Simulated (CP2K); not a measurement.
## BP: relaxation of cell and atoms with RPBE+D4

Crystal: BP.

```
P B
1.0
     3.20885    0.00000    0.00000
     1.60443    2.77895    0.00000
     1.60443    0.92632    2.62002
P B
1 1
Direct
  0.75000 0.75000 0.75000
  0.00000 0.00000 0.00000
```

```yaml
Program: CP2K 2026.2
Task: relaxation of cell and atoms
Functional: RPBE
Dispersion: D4
Potentials_or_basis: POTENTIAL_UZH P GTH-PBE-q5, B GTH-PBE-q3; TZVP-MOLOPT-PBE-GTH basis
Density_cutoff: 6123 eV
k_mesh: 10 × 10 × 10
Occupations: fermi-dirac, width 0.05 eV
Spin: no spin polarisation
SCF_solver: diagonalisation with k points
Quickstep_method: GPW
EPS_DEFAULT: 1.0E-10
EPS_SCF: 1.0E-6
MAX_SCF: 100
SCF_GUESS: ATOMIC
Mesh_centred_on_Gamma: yes
CHOLESKY: OFF
EPS_EIGVAL: 1.0E-7
MIXING_METHOD: BROYDEN_MIXING
MIXING_ALPHA: 0.4
NBUFFER: 8
NGRIDS: 4
EXTRAPOLATION: USE_PREV_P
Basis_sets: P TZVP-MOLOPT-PBE-GTH-q5, B TZVP-MOLOPT-PBE-GTH-q3
Potentials: P GTH-PBE-q5 of POTENTIAL_UZH, B GTH-PBE-q3 of POTENTIAL_UZH
ADDED_MOS: "[10]"
Optimiser: BFGS
Most_steps: 40
KEEP_SPACE_GROUP: yes
Force_threshold_eV/A: 0.03 eV/Å
PRESSURE_TOLERANCE_bar: 100 bar
Target_pressure_GPa: 0 GPa
REL_CUTOFF_Ry: 60 Ry
MIXING_BETA_1/bohr: 1.5 1/bohr
CUTOFF_of_the_grids: 450 Ry
Cutoff_radius_of_the_dispersion_sum_A: 20
```

```yaml
Relaxed_volume: 10.90 Å³/atom
Relaxed_cell: a = 3.152 Å, b = 3.152 Å, c = 3.152 Å, α = 59.20°, β = 59.40°, γ = 59.40°
Space_group_after_relaxing_to_0.05_Å: R3m (No. 160)
Pressure_after_relaxing: -0.1 GPa
Band_gap_on_the_k_mesh: 1.28 eV, indirect (least direct gap 3.31 eV)
Mulliken_charges: P +0.14; B -0.14 e
```

The path:
| step | energy change (eV) | largest force (eV/Å) | volume (Å³) |
| --- | --- | --- | --- |
| 1 | 0.0000 | 0.0115 | 23.22 |
| 2 | -0.0390 | 0.1934 | 21.64 |
| 3 | -0.0413 | 0.1659 | 21.83 |
| 4 | -0.0412 | 0.1685 | 21.81 |
| 5 | -0.0412 | 0.1685 | 21.81 |

Final structure:
```
P B
1.0
     3.15189    0.00000    0.00000
     1.60439    2.71317    0.00000
     1.60439    0.92627    2.55025
P B
1 1
Direct
  0.75000 0.75000 0.75000
  0.00000 0.00000 0.00000
```

Levels at points of the mesh, in eV from the valence-band top:
```csv
k point,band 1,band 2,band 3,band 4,band 5,band 6,band 7,band 8,band 9
"(0.00, 0.00, 0.00)",-16.08,-0.07,-0.02,0.00,3.31,3.63,3.66,8.77,13.05
"(0.00, 0.00, 0.50)",-12.44,-9.51,-1.91,-1.86,4.14,4.71,4.91,12.18,15.25
"(0.00, 0.50, 0.00)",-12.44,-9.51,-1.91,-1.86,4.14,4.71,4.91,12.18,15.25
"(0.00, 0.50, 0.50)",-10.90,-8.95,-4.42,-4.23,1.44,1.77,12.68,12.78,16.16
"(0.50, 0.00, 0.00)",-12.47,-9.51,-1.88,-1.85,4.16,4.72,4.96,12.20,15.27
"(0.50, 0.00, 0.50)",-10.86,-8.92,-4.43,-4.29,1.42,1.70,12.67,12.77,16.20
"(0.50, 0.50, 0.00)",-10.86,-8.92,-4.43,-4.29,1.42,1.70,12.67,12.77,16.20
"(0.50, 0.50, 0.50)",-12.64,-9.50,-1.76,-1.72,4.45,4.89,4.95,12.30,15.27
```

It took 5.5 min on 1 thread of Arm Neoverse N1, on a shared host, peak memory 0.29 GiB.

Caveat: Mulliken charges move with the basis; the printed path begins after the first move; the potentials were made for another functional, which shifts forces and pressure; the basis of atomic orbitals isn't converged, which shifts pressures, moduli and gaps; the run breaks the cell's symmetry a little. A k mesh can miss the band edges.
